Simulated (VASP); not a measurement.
A calculation with VASP 6.6.1 of HoHg (native input, structure from a POSCAR):

File INCAR:

```
ALGO     = Normal         # electronic algorithm
EDIFF    = 1E-7           # SCF threshold, eV
ENCUT    = 520            # plane-wave cutoff, eV
GGA      = PS             # functional
ISIF     = 2              # what is computed and relaxed
ISMEAR   = 0              # smearing method
ISPIN    = 2              # spin polarisation
LASPH    = True           # aspherical terms in the spheres
LCHARG   = False          # write CHGCAR
LMAXMIX  = 6              # l up to which the mixer works
LORBIT   = 11             # projections on sites
LREAL    = False          # projectors in reciprocal space
LWAVE    = False          # write WAVECAR
MAGMOM   = 0 4            # initial moments
NBANDS   = 28             # bands
NELM     = 120            # most SCF steps
PREC     = Accurate       # precision mode
SIGMA    = 0.1            # smearing width, eV
```

Contents of KPOINTS:

```
k-points
0
Gamma
  7 7 7
```

POSCAR

```
HoHg
1.0
    3.6460000000      0.0000000000      0.0000000000
    0.0000000000      3.6460000000      0.0000000000
    0.0000000000      0.0000000000      3.6460000000
Hg Ho
1 1
Direct
    0.0000000000      0.0000000000      0.0000000000
    0.5000000000      0.5000000000      0.5000000000
```

Potentials or basis: VASP PAW PBE potentials, release 64 (Hg, Ho).

The run is started by

```console
$ cat potpaw_PBE.64/Hg/POTCAR potpaw_PBE.64/Ho/POTCAR > POTCAR
$ mpirun -np 1 vasp_std > vasp.out
```

Question: Write the same calculation in another form: ASE script, structure from a CIF.

Answer: As run:

run.py

```python
from ase.calculators.vasp import Vasp
from ase.dft.bandgap import bandgap
from ase.io import read

atoms = read('HoHg.cif', primitive_cell=True, subtrans_included=False)
atoms.set_initial_magnetic_moments([0.0, 4.0])
calc = Vasp(
    directory='calc',
    xc='pbesol',
    pp='PBE',
    setups={'base': 'minimal'},
    prec='Accurate',
    encut=520,
    ediff=1e-06,
    ismear=0,
    sigma=0.1,
    lreal=False,
    lasph=True,
    nelm=120,
    algo='Normal',
    isif=2,
    lwave=False,
    lcharg=True,
    ispin=2,
    lorbit=11,
    lmaxmix=6,
    lelf=True,
    lvhar=True,
    kpts=[7, 7, 7],
    gamma=True,
    nbands=28,
)
atoms.calc = calc

print('energy (eV):', atoms.get_potential_energy())
print('free energy (eV):', atoms.get_potential_energy(force_consistent=True))
print('forces (eV/A):')
print(atoms.get_forces())
print('stress (eV/A^3, Voigt):', atoms.get_stress())
print('Fermi level (eV):', calc.get_fermi_level())
print('moment (muB):', atoms.get_magnetic_moment())
print('site moments (muB):', atoms.get_magnetic_moments())
gap, top, bottom = bandgap(calc)
print('band gap (eV):', gap, 'from (spin, k, band)', top, 'to', bottom)
```

File HoHg.cif:

```cif
data_HoHg
_cell_length_a 3.64600000
_cell_length_b 3.64600000
_cell_length_c 3.64600000
_cell_angle_alpha 90.00000000
_cell_angle_beta 90.00000000
_cell_angle_gamma 90.00000000
_space_group_name_H-M_alt 'Pm-3m'
_space_group_name_Hall '-P 4 2 3'
_space_group_IT_number 221
loop_
_space_group_symop_operation_xyz
'x,y,z'
'-x,-y,-z'
'-y,x,z'
'y,-x,-z'
'-x,-y,z'
'x,y,-z'
'y,-x,z'
'-y,x,-z'
'x,-y,-z'
'-x,y,z'
'-y,-x,-z'
'y,x,z'
'-x,y,-z'
'x,-y,z'
'y,x,-z'
'-y,-x,z'
'z,x,y'
'-z,-x,-y'
'z,-y,x'
'-z,y,-x'
'z,-x,-y'
'-z,x,y'
'z,y,-x'
'-z,-y,x'
'-z,x,-y'
'z,-x,y'
'-z,-y,-x'
'z,y,x'
'-z,-x,y'
'z,x,-y'
'-z,y,x'
'z,-y,-x'
'y,z,x'
'-y,-z,-x'
'x,z,-y'
'-x,-z,y'
'-y,z,-x'
'y,-z,x'
'-x,z,y'
'x,-z,-y'
'-y,-z,x'
'y,z,-x'
'-x,-z,-y'
'x,z,y'
'y,-z,-x'
'-y,z,x'
'x,-z,y'
'-x,z,-y'
loop_
_atom_site_label
_atom_site_type_symbol
_atom_site_symmetry_multiplicity
_atom_site_Wyckoff_symbol
_atom_site_fract_x
_atom_site_fract_y
_atom_site_fract_z
_atom_site_occupancy
Hg1 Hg 1 a 0.0000000000 0.0000000000 0.0000000000 1
Ho1 Ho 1 b 0.5000000000 0.5000000000 0.5000000000 1
```

Potentials or basis: VASP PAW PBE potentials, release 64 (Hg, Ho).

Run with:

```sh
$ python run.py
```

Both were run:

|  | native input, structure from a POSCAR | ASE script, structure from a CIF |
| --- | --- | --- |
| Pressure | 2.1 GPa | 2.1 GPa |
| Band gap on the k mesh | none (metal or under the smearing width) | none (metal or under the smearing width) |
| Net moment | 3.44 μB per cell | 3.44 μB per cell |
| Site moments | Hg -0.02; Ho +3.41 μB | Hg -0.02; Ho +3.41 μB |
| Valence electrons inside the program's atomic spheres | Hg 10.61; Ho 18.55 | Hg 10.61; Ho 18.55 |

Keys that steer only the numerical path or the files written may differ.

Caveat: the magnetic or orbital state may not be the lowest; the PAW data sets were made with another functional, which shifts forces and pressure a little; without U or exact exchange the f levels are misplaced, which can close gaps and shift moments and volumes.

Run times: of two timed runs behind this (PBEsol single point; inputs of 2 atoms), the shorter took 49 s of wall time and the longer 50 s, on one MPI rank of AMD EPYC 9R45 (Zen 5). The hosts were shared, so the times are rough.
